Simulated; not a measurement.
# NiO2 (R-3m): settings compared

Aim: see how the results for NiO2 move with the level of theory and the settings. Levels: PBE+D3(BJ), PBEsol, LDA. Tasks: relaxation of cell and atoms.

All numbers are computed with an electronic-structure code; they aren't measurements. Logs are shortened: lines on timing, memory, paths and dates and some standing lists are left out, and cuts for length are marked.

### Step 1. Starting point

The structure is trigonal, space group R-3m (No. 166). The conventional cell has a = 2.804 Å, b = 2.804 Å, c = 20.923 Å, α = 90.00°, β = 90.00°, γ = 120.00°. Ni (site symmetry -3m) has 6 O at 1.88 Å as nearest neighbours. O (site symmetry 3m) has 3 Ni at 1.88 Å as nearest neighbours.

The cell comes from a database or a generator and needn't be the stable form of this composition.

### Step 2. Relaxation of cell and atoms, PBE+D3(BJ), collinear spin, ferromagnetic start

File input.yaml:

```yaml
crystal:
  lattice:
    - [1.4021288975, 0.8095194964, 6.9742947559]
    - [-1.4021288975, 0.8095194964, 6.9742947559]
    - [0.0, -1.6190389928, 6.9742947559]
  atoms:
    - { symbol: Ni, position: [0.0, 0.0, 0.0], spin: 1.0 }
    - { symbol: O, position: [0.378789, 0.378789, 0.378789] }
    - { symbol: O, position: [0.621211, 0.621211, 0.621211] }
hamiltonian:
  xc: pbe
  pseudopotentials: { kind: paw }
  dispersion: d3bj
magnetization:
  spin_polarized: true
kpoints:
  mp_grid: { grid: [11, 11, 11] }
scf:
  occupations: { method: fermi_dirac, width: 0.05 }
output:
  forces: true
  stress: true
  eigenvalues: true
relax:
  f_tol: 0.01
  max_steps: 40
  cell: { stress_tol: 0.05 }
```

Potentials or basis: built-in PAW.

The run is started by

```console
> dft run input.yaml --threads 2 --pin off --max-ram 5632MiB --backend cpu --events-out ev --progress --plain --runs-dir out
```

What it wrote:

```text
Warning: RAYON_NUM_THREADS=2 ignored (pool sized by the plan → 2); use --threads N
basis.fft_grid_basis auto: the FFT boxes are laid along the combinations [[1, 0, -1], [0, 1, -1], [0, 0, 1]] of the cell's own vectors, 2.804, 2.804 and 7.160 Å long. The dense box has 20×20×48 points. Along the cell's own vectors, as sized, it would have 48×48×48, 5.76 times as many. Of the 12 symmetry operations that the crystal satisfies within crystal.symmetry.tolerance (time reversal apart; of a slab, those that keep its plane) the dense box along the cell's own vectors carries 12, and the one as laid loses 8 of those. basis.fft_grid_basis: typed keeps the cell's own vectors: state it where this run's energies or levels are differenced outside the engine with another run's, or held beside a run that keeps those vectors.
Engine: dft, x86_64-unknown-linux-gnu
Pseudopotentials: kind: paw
Pseudopotential: Ni, paw, valence charge 18, recommended cutoff 420 eV (normal), Ni.paw
Pseudopotential: O, paw, valence charge 6, recommended cutoff 420 eV (normal), O.paw
Functional definition: PBE
  parameter kappa = 0.804
  parameter beta = 0.06672455060314922
  exchange = pbe_x(kappa = kappa, mu = beta*pi^2/3)
  correlation = pbe_c(beta = beta)
Crystal: 3 atoms, lattice volume = 47.497 Å³
Basis set: ecut = 420 eV, 941 PW (Γ), FFT grids on a1−a3, a2−a3, a3, exchange–correlation on 40×40×96 points (8 copies of the dense FFT grid, shifted against one another)
Bands: 20, of which v1, the nominal top of the filled ones, is band 15 counted from 1 (14 counted from 0)
Symmetry: 12 space group operations
Space group: R-3m (ITA 166), of the structure as read, at distance tolerance 3.6e-5 Å
Magnetic group: BNS 166.97 (UNI 1327), of the structure as read, at distance tolerance 3.6e-5 Å
k-points: 146 of 1331
Non-local potential: Ni, projectors of the file, l = 0: 3, l = 1: 2, l = 2: 3, l = 3: 1
Non-local potential: O, projectors of the file, l = 0: 2, l = 1: 2, l = 2: 1
PAW form: soft (Blöchl's): semilocal exchange-correlation on the pseudo side does not see the compensation charge
PAW one-centre angular grid: Ni, 590 points (default); XC on 64 Gauss nodes
PAW one-centre angular grid: O, 110 points (default); XC on 64 Gauss nodes
Initial density: superposition of atomic densities (chi_scale 0.1, normalization cell, long waves kept (reshape's long-wave potential 0.55 eV rms))
Starting moments: Σ|m| = 1 μB on 1 of 3 sites
Initial wavefunctions: pseudopotential atomic-orbital guess
Functional: x = pbe(κ = 0.804, μ = 0.2195149727645171), c = pbe(β = 0.06672455060314922)
SCF iter   1: F=—  HF=-6970.703284 eV  |F-HF|=—  |Δ(HF+E_count)|=         —  Δρ=1.14e-1 (↑4.92e-2 ↓1.14e-1)  dr2=8.69e0  dr2_m=8.69e-1  M=0.002 μB ∫|m|=0.630 μB  β_m=0.30  ethr=3.10e-3  ⟨swp⟩=6.2  Hψ=29078  notcnv=0
Mixer restart at iter 1: flushing history
preconditioner: auto → none  [insulator: Δε(μ)=0.436 eV  Ē_g=13.751 eV  σ=0.050 eV  W_gap=0.97  n_scr=4 (ndim 8)  ℏωp=25.3 eV  f_vac=0.405  D(μ)=0.04/eV (n_scr^D=0)  ε∞_Penn≈4.4]
SCF iter   2: F=—  HF=-6972.756625 eV  |F-HF|=—  |Δ(HF+E_count)|=    2.05e0  Δρ=9.32e-2 (↑9.32e-2 ↓4.73e-2)  dr2=3.85e0  dr2_m=6.28e-1  M=0.011 μB ∫|m|=0.466 μB  β_m=0.26  ethr=3.10e-3  ⟨swp⟩=3.7  Hψ=16401  notcnv=0  defer=102
SCF iter   3: F=—  HF=-6971.527900 eV  |F-HF|=—  |Δ(HF+E_count)|=    1.23e0  Δρ=4.41e-2 (↑3.38e-2 ↓4.41e-2)  dr2=3.05e-1  dr2_m=4.36e-1  M=0.001 μB ∫|m|=0.480 μB  β_m=0.23  ethr=3.10e-3  ⟨swp⟩=3.3  Hψ=13326  notcnv=0  defer=57
SCF iter   4: F=—  HF=-6971.869285 eV  |F-HF|=—  |Δ(HF+E_count)|=   3.41e-1  Δρ=2.57e-2 (↑2.25e-2 ↓2.57e-2)  dr2=7.18e-2  dr2_m=1.92e-1  M=0.000 μB ∫|m|=0.358 μB  β_m=0.46  ethr=1.02e-3  ⟨swp⟩=2.2  Hψ=9245  notcnv=0  defer=57
SCF iter   5: F=—  HF=-6972.096286 eV  |F-HF|=—  |Δ(HF+E_count)|=         —  Δρ=7.88e-3 (↑7.88e-3 ↓7.08e-3)  dr2=1.49e-3  dr2_m=2.30e-2  M=-0.000 μB ∫|m|=0.104 μB  β_m=0.46  ethr=2.39e-4  ⟨swp⟩=3.6  Hψ=13074  notcnv=0  defer=51
Mixer restart at iter 5: flushing history
SCF iter   6: F=—  HF=-6972.097253 eV  |F-HF|=—  |Δ(HF+E_count)|=   9.67e-4  Δρ=6.57e-3 (↑4.02e-3 ↓6.57e-3)  dr2=2.15e-3  dr2_m=1.19e-2  M=-0.000 μB ∫|m|=0.074 μB  β_m=0.73  ethr=4.98e-6  ⟨swp⟩=2.4  Hψ=11668  notcnv=0  defer=23
SCF iter   7: F=—  HF=-6972.112857 eV  |F-HF|=—  |Δ(HF+E_count)|=   1.56e-2  Δρ=1.09e-2 (↑1.09e-2 ↓6.81e-3)  dr2=1.10e-1  dr2_m=1.89e-3  M=-0.000 μB ∫|m|=0.029 μB  β_m=0.20  ethr=4.98e-6  ⟨swp⟩=3.1  Hψ=14446  notcnv=0  defer=34  recentre
SCF iter   8: F=—  HF=-6972.097959 eV  |F-HF|=—  |Δ(HF+E_count)|=   1.49e-2  Δρ=3.38e-3 (↑3.13e-3 ↓3.38e-3)  dr2=4.77e-5  dr2_m=4.56e-3  M=-0.000 μB ∫|m|=0.045 μB  β_m=0.48  ethr=4.98e-6  ⟨swp⟩=3.0  Hψ=15097  notcnv=0  defer=23
SCF iter   9: F=—  HF=-6972.098510 eV  |F-HF|=—  |Δ(HF+E_count)|=   5.51e-4  Δρ=1.99e-4 (↑1.99e-4 ↓1.60e-4)  dr2=1.45e-5  dr2_m=4.27e-6  M=-0.000 μB ∫|m|=0.001 μB  β_m=0.52  ethr=1.59e-7  ⟨swp⟩=3.1  Hψ=13764  notcnv=0  defer=34
SCF iter  10: F=—  HF=-6972.098465 eV  |F-HF|=—  |Δ(HF+E_count)|=   4.58e-5  Δρ=4.57e-5 (↑4.49e-5 ↓4.57e-5)  dr2=3.56e-7  dr2_m=5.70e-7  M=-0.000 μB ∫|m|=0.001 μB  β_m=0.62  ethr=4.84e-8  ⟨swp⟩=2.3  Hψ=8911  notcnv=0  defer=34
SCF iter  11: F=—  HF=-6972.098465 eV  |F-HF|=—  |Δ(HF+E_count)|=   4.44e-7  Δρ=2.92e-5 (↑2.57e-5 ↓2.92e-5)  dr2=6.27e-7  dr2_m=9.92e-8  M=-0.000 μB ∫|m|=0.000 μB  β_m=0.66  ethr=1.19e-9  ⟨swp⟩=2.8  Hψ=11896  notcnv=0  defer=34
SCF iter  12: F=—  HF=-6972.098465 eV  |F-HF|=—  |Δ(HF+E_count)|=   5.01e-8  Δρ=5.99e-6 (↑5.99e-6 ↓3.75e-6)  dr2=5.19e-9  dr2_m=8.74e-9  M=-0.000 μB ∫|m|=0.000 μB  β_m=0.71  ethr=1.19e-9  ⟨swp⟩=2.4  Hψ=8998  notcnv=0  defer=34
[... 314 lines left out ...]
SCF iter   7: F=—  HF=-6972.179135 eV  |F-HF|=—  |Δ(HF+E_count)|=  2.73e-12  Δρ=8.84e-8 (↑8.84e-8 ↓6.52e-8)  dr2=5.40e-12  dr2_m=4.86e-14  M=-0.000 μB ∫|m|=0.000 μB  β_m=0.78  ethr=1.00e-12  ⟨swp⟩=1.0  Hψ=5840  notcnv=0
SCF iter   8: F=-6972.179135 eV  HF=-6972.179135 eV  |F-HF|=1.55e-11  |Δ(HF+E_count)|=  8.19e-12  Δρ=1.21e-7 (↑1.21e-7 ↓1.17e-7)  dr2=1.45e-11  dr2_m=1.70e-15  M=0.000 μB ∫|m|=0.000 μB  ethr=1.00e-12  ⟨swp⟩=4.2  Hψ=24970  notcnv=0
the starting moments were not kept: the SCF closed with an absolute magnetisation of 5.0e-8 μB, where they sum to 1 μB in size (1 site). That is at most 0.1 of that sum. Measured as dr2_m measures the in/out step, that magnetisation stands 2.0e-15 eV from none, at or under the dr2_threshold of 3.0e-11 eV: it is no larger than a step whose dr2_m would equal this threshold.
SCF 20 converged in 8 iterations: F = -6972.179135 eV  dr2 = 1.45e-11
relax step  20: F+E_penalty+E_count = -6972.17913507 eV  Δ(F+E_penalty+E_count) = +2.522e-4 eV  max|allowed force component| = 2.672e-4 eV/Å  Δτ_max = 0.0000 Å  P = -0.003 GPa  Ω = 32.892 Å³  stress off target by 1.12e-2 GPa  SCF on the basis re-selected at this cell (its energy is not comparable with the rows above)  (8 SCF iters)
basis re-selected at this cell: Δ(F+E_penalty+E_count) = +2.522e-4 eV, ΔP = -0.004 GPa vs the last step (what re-selecting the basis moved, of the pressure what is left beyond the Pulay correction that the steps carried, after the strain that the cell walked since its last selection, with what the two solves' SCF thresholds leave and, on support functions, any second-order correction that the steps lacked; it is no measure of the basis error at this ecutwfc). This SCF's stress stands 1.12e-2 GPa from its target on what of the cell is left free (relax.cell.stress_tol is 5.00e-2 GPa) and its largest allowed force component is 2.67e-4 eV/Å (relax.f_tol is 1.00e-2 eV/Å): within both
SCF converged after 8 iterations
Magnetization: 0.0000 μB (15.0000 up, 15.0000 down)
Absolute magnetization: 0.0000 μB (∫|ρ↑−ρ↓|, with the PAW one-centre terms)
Spin contamination: 0.0000 ħ² per cell (⟨S²⟩ above its minimum at these occupations)
Per-site moments (μB) at R_I (Å): [(2.142880610925981e-8, 0.7744294785466764), (-1.1811891865303873e-8, 0.7744294785466764), (-1.1811891843216437e-8, 0.7744294785466765)]
Free energy (F): -6972.179135 eV
Harris-Foulkes:  -6972.179135 eV  (|F-HF|=1.55e-11)
Internal energy: -6972.179132 eV  (E = F + TS)
E sigma→0 (E₀):  -6972.179133 eV
Entropy (-TS):   -0.000003 eV (-0.001 meV/atom)
Fermi energy:    7.101955 eV
--- Per-component energies (eV) ---
  E_band       = -523.594993
  E_kinetic    = 623.437765
  E_local      = -6363.653816  (includes V_loc(G=0)·N_el)
  E_nonlocal   = 722.124960
  E_hartree    = 2682.931613
  E_xc         = -230.988077
  E_vxc        = -295.823689  (∫ρ·V_xc dr)
  E_paw        = -1934.173184  (= ΣΔE_a)
  E_vpaw       = -575.548575  (= ΣTr[D̂ρ^β])
  E_aug_tail   = 0.004846  (compensation charges beyond the density's cutoff)
  E_ewald      = -2471.425055
  E_disp       = -0.438184  (pairwise vdW)
  E_smearing   = -0.000003  (= −TS)
  E_closure    = 0.000000  (closes the sum)
  Σ components = -6972.179135   (vs F -6972.179135, Δ=0.00e0)
--- Forces (eV/Å), atoms counted from 1 ---
  atom   1  Ni     0.00000000     0.00000000     0.00000000
  atom   2  O      0.00000000    -0.00000000     0.00026723
  atom   3  O      0.00000000     0.00000000    -0.00026723
  max |Σ_I F_I| component: 5.42e-20 eV/Å
--- Stress (GPa, compression-positive) ---
        0.001273      -0.000000      -0.000000
       -0.000000       0.001273      -0.000000
       -0.000000       0.000000      -0.011195
  P = ⅓ Tr σ = -0.0029 GPa (-0.029 kbar)
--- Band table (eV; the first three rows and the last of 292) ---
  k-point 0 ↑: bands = ["-97.5973", "-58.0308", "-58.0308", "-57.7517", "-12.9562", "-10.5585", "0.9166", "1.1621", "1.1621", "4.4915", "4.4915", "5.4829", "5.4829", "5.7964", "6.1873", "8.8517", "8.8517", "14.0834", "17.8243", "20.7380"]
  k-point 1 ↑: bands = ["-97.5970", "-58.0347", "-58.0318", "-57.7511", "-12.8494", "-10.5664", "1.0371", "1.1178", "1.2295", "4.1417", "4.2632", "5.3173", "5.6441", "5.9289", "6.2638", "8.5973", "8.7882", "14.4687", "18.2197", "20.7685"]
  k-point 2 ↑: bands = ["-97.5961", "-58.0449", "-58.0342", "-57.7497", "-12.5481", "-10.5927", "1.0360", "1.3676", "1.4103", "3.2343", "3.8796", "5.1659", "5.8087", "6.1119", "6.2712", "8.0756", "8.6641", "15.4212", "19.1574", "20.8745"]
  k-point 145 ↓: bands = ["-97.5970", "-58.0347", "-58.0318", "-57.7511", "-12.7718", "-10.7022", "1.0599", "1.2169", "1.6063", "4.1498", "4.2732", "4.9093", "5.3728", "5.6825", "6.5826", "8.5340", "8.7506", "16.2899", "16.5807", "20.3621"]
--- Relaxed structure (16 steps of the walk, 16 accepted, 4 SCFs on fresh bases) ---
  F+E_penalty+E_count = -6972.17913507 eV   max|allowed force component| = 2.672e-4 eV/Å   (the final SCF, on the basis selected at the relaxed cell)
  cell:  # Å, volume = 32.8919 Å³
    - [1.4053190922392307, 0.8113613562016391, 4.807821122976246]
    - [-1.4053190922392307, 0.8113613562016391, 4.807821122976246]
    - [-2.836908075890384e-33, -1.6227227124032795, 4.807821122976246]
  atoms:
    - { symbol: Ni, position: [3.454597554886379e-19, 3.454597554886379e-19, 3.454597554886357e-19] }
    - { symbol: O, position: [0.39879266615728454, 0.39879266615728454, 0.39879266615728437] }
    - { symbol: O, position: [0.6012073338427154, 0.6012073338427154, 0.6012073338427153] }
```

Wall time 6.7 min (2 threads of Intel Xeon at 2.50GHz (Skylake/Cascade Lake), shared host); peak memory 0.57 GiB.

What came out:

```yaml
Free_energy: -6972.1791 eV
Relaxed_volume: 10.96 Å³/atom
Relaxed_cell: a = 5.074 Å, b = 5.074 Å, c = 5.074 Å, α = 32.16°, β = 32.16°, γ = 32.16°
Space_group_after_relaxing_to_0.05_Å: R-3m (No. 166)
Energy_gained_by_relaxing: 26.9 meV/atom
Ionic_steps: 20
Pressure_after_relaxing: 0.0 GPa
Band_gap_on_the_k_mesh: 0.98 eV, indirect (least direct gap 1.23 eV)
Net_moment: 0.00 μB per cell
Absolute_moment: 0.00 μB per cell
```

Step by step:
| step | energy change (eV) | largest force (eV/Å) | volume (Å³) |
| --- | --- | --- | --- |
| 1 | 0.0000 | 0.0395 | 47.50 |
| 2 | -0.0027 | 0.0103 | 47.17 |
| 3 | -0.0099 | 0.0521 | 45.86 |
| 4 | -0.0142 | 0.0378 | 45.02 |
| 5 | -0.0261 | 0.0276 | 42.70 |
| 6 | -0.0392 | 0.1428 | 40.36 |
| 7 | -0.0534 | 0.2818 | 38.03 |
| 8 | -0.0725 | 0.0058 | 36.08 |
| 9 | -0.0776 | 0.0307 | 35.56 |
| 10 | -0.0902 | 0.1492 | 33.07 |
| 11 | -0.0894 | 0.0077 | 33.88 |
| 12 | -0.0891 | 0.0030 | 33.93 |
| 13 | -0.0779 | 0.0035 | 33.93 |
| 14 | -0.0843 | 0.0073 | 33.04 |
| 15 | -0.0837 | 0.0012 | 33.16 |
| 16 | -0.0804 | 0.0011 | 33.16 |
| 17 | -0.0817 | 0.0014 | 32.94 |
| 18 | -0.0806 | 0.0014 | 32.94 |
| 19 | -0.0809 | 0.0002 | 32.89 |
| 20 | -0.0807 | 0.0003 | 32.89 |

Final structure:
```
Ni O
1.0
     1.40532    0.81136    4.80782
    -1.40532    0.81136    4.80782
     0.00000   -1.62272    4.80782
Ni O
1 2
Direct
  0.00000 0.00000 0.00000
  0.39879 0.39879 0.39879
  0.60121 0.60121 0.60121
```

Levels at points of the mesh, in eV from the valence-band top:
Spin up:
```csv
k point,band 12,band 13,band 14,band 15,band 16,band 17,band 18,band 19
"(0.00, 0.00, 0.00)",-1.10,-1.10,-0.79,-0.40,2.27,2.27,7.50,11.24
```
Spin down:
```
           k point  band 13  band 14  band 15  band 16  band 17  band 18
(0.00, 0.00, 0.00)    -1.10    -0.79    -0.40     2.27     2.27     7.50
```

Caveat: the volume moved by over 15 %; odd divisions of the mesh miss points on the zone boundary, where band edges often lie, so the gap on the mesh can be too wide; the plane-wave basis is chosen anew once the cell has moved, so the energies of steps on either side of that aren't comparable; the pressure holds a Pulay correction of +0.8 GPa for the finite cutoff; the starting moments weren't kept.

(Part 1 of 2 ends here.)
